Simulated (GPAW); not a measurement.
Crystal: GaN.

```
Ga N
1.0
     3.21154    0.00000    0.00000
    -1.60577    2.78127    0.00000
     0.00000    0.00000   10.35684
Ga N
4 4
Direct
  0.00000 0.00000 0.78587
  0.66667 0.33333 0.03735
  0.33333 0.66667 0.53735
  0.00000 0.00000 0.28587
  0.00000 0.00000 0.09304
  0.66667 0.33333 0.34375
  0.00000 0.00000 0.59304
  0.33333 0.66667 0.84374
```

The cell is a database's computed one.

| Quantity | Value |
| --- | --- |
| Program | GPAW 26.7.0 |
| Task | relaxation of cell and atoms |
| Functional | SOGGA |
| Potentials or basis | PAW data sets generated in the run's folder for this functional |
| Cutoff | 800 eV |
| Basis | pw |
| k mesh | 6 × 6 × 2 |
| Occupations | fermi-dirac, width 0.05 eV |
| Spin | no spin polarisation |

At the start: pressure -0.3 GPa; volume 11.56 Å³/atom.

Where does the relaxation end?

Over 15 steps the energy falls by 30.4 meV/atom and the volume is 11.10 Å³/atom (-4.1 %); space group P6_3mc (No. 186, to 0.05 Å).

Step by step:
```csv
step,energy change (eV),largest force (eV/Å),pressure (GPa),volume (Å³)
1,0.0000,0.7188,-0.28,92.51
2,-0.0224,0.6611,-0.71,92.50
3,-0.1569,0.5752,-6.43,92.10
4,-0.1789,0.3314,-5.07,92.02
5,-0.1921,0.1797,-4.66,91.75
6,-0.2216,0.4221,-3.08,90.32
7,-0.2290,0.3539,-2.64,89.99
8,-0.2421,0.1014,-0.23,88.76
9,-0.2424,0.0619,0.05,88.70
10,-0.2425,0.0155,0.18,88.67
11,-0.2425,0.0046,0.16,88.67
12,-0.2427,0.0161,0.12,88.69
13,-0.2428,0.0256,0.06,88.71
14,-0.2429,0.0256,-0.01,88.74
15,-0.2431,0.0130,-0.03,88.76
```

Final structure:
```
CELL_PARAMETERS angstrom
3.14461 0.00000 0.00000
-1.57231 2.72332 0.00000
0.00000 0.00000 10.36476
ATOMIC_POSITIONS crystal
Ga 0.00000 0.00000 0.78202
Ga 0.66667 0.33333 0.02375
Ga 0.33333 0.66667 0.52375
Ga 0.00000 0.00000 0.28202
N 0.00000 0.00000 0.09408
N 0.66667 0.33333 0.36012
N 0.00000 0.00000 0.59408
N 0.33333 0.66667 0.86012
```

Caveat: the k mesh is coarse; the data sets keep Ga 3d, Li 1s and Be 1s frozen, and some such compounds lay over 1.5 % in volume off other programs; the real-space grid changes only in steps as the cell moves.

Cost: the SOGGA cell relaxation behind this (8 atoms in its input) needed 7.5 min of wall time on one thread of Intel Xeon Platinum 8581C (Emerald Rapids). The host was shared, so the time is rough.
